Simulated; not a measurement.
Input and command of a calculation (plane waves; scalar-relativistic PAW potentials unless the input names others):

```yaml
crystal:
  lattice:
    - [6.580942742, 0.0, 0.0]
    - [0.0, 4.1240653391, 0.0]
    - [0.0, 0.0, 7.970812382]
  atoms:
    - { symbol: Cl, position: [0.5, 0.3722970767, 0.1091078254] }
    - { symbol: Cl, position: [0.5, 0.8722970767, 0.3908921746] }
    - { symbol: Cl, position: [0.5, 0.6277029233, 0.8908921746] }
    - { symbol: Cl, position: [0.5, 0.1277029233, 0.6091078254] }
    - { symbol: Cl, position: [0.0, 0.8722970767, 0.1091078254] }
    - { symbol: Cl, position: [0.0, 0.3722970767, 0.3908921746] }
    - { symbol: Cl, position: [0.0, 0.1277029233, 0.8908921746] }
    - { symbol: Cl, position: [0.0, 0.6277029233, 0.6091078254] }
basis:
  ecutwfc: 420
kpoints:
  mp_grid: { grid: [4, 8, 4] }
hamiltonian:
  xc: pbe
  dispersion: d3bj
scf:
  occupations: { method: gaussian, width: 0.02 }
  max_iter: 50
output:
  forces: true
  eigenvalues: true
  STRESS: true
```

```bash
dft run input.yaml --threads 1 --pin off --max-ram 2560MiB --backend cpu --events-out ev --progress --plain --runs-dir out
```

**Question.** What will the program do with this input?

**Answer.** The program refuses it, because of a misspelt key (the key output.stress typed as STRESS). With the key spelt rightly it is accepted.

Abridged log:
```
Error: YAML parse error: error: line 28 column 3: unknown field `STRESS`, expected one of write_density, write_potential, write_potential_components, volumetric_format, write_bands, fatbands, populations, hubbard, elf, band_densities, bader, dos, optics, efg, charged_corrections, wannier, polarization, topological_invariants, transmission, current_voltage, crpa, pair_interaction, rpa_energy, embedding, core_levels, xc_energy_on_converged_density, boltztrap, local_orbitals, orbitals, eigenstates, states_by_energy, atomic_orbital_hamiltonian, active_space, given_orbital_levels, support_matrices, ...
  --> <input>:28:3
   |
26 |   forces: true
27 |   eigenvalues: true
28 |   STRESS: true
   |   ^ unknown field `STRESS`, expected one of write_density, write_potential, write_potential_components, volumetric_format, write_bands, fatbands, populations, hubbard, elf, band_densities, bader, dos, optics, efg, charged_corrections, wannier, polarization, topological_invariants, transmission, current_voltage, crpa, pair_interaction, rpa_energy, embedding, core_levels, xc_energy_on_converged_density, boltztrap, local_orbitals, orbitals, eigenstates, states_by_energy, atomic_orbital_hamiltonian, active_space, given_orbital_levels, support_matrices, forces, stress, cutoff_correction, eigen ...
```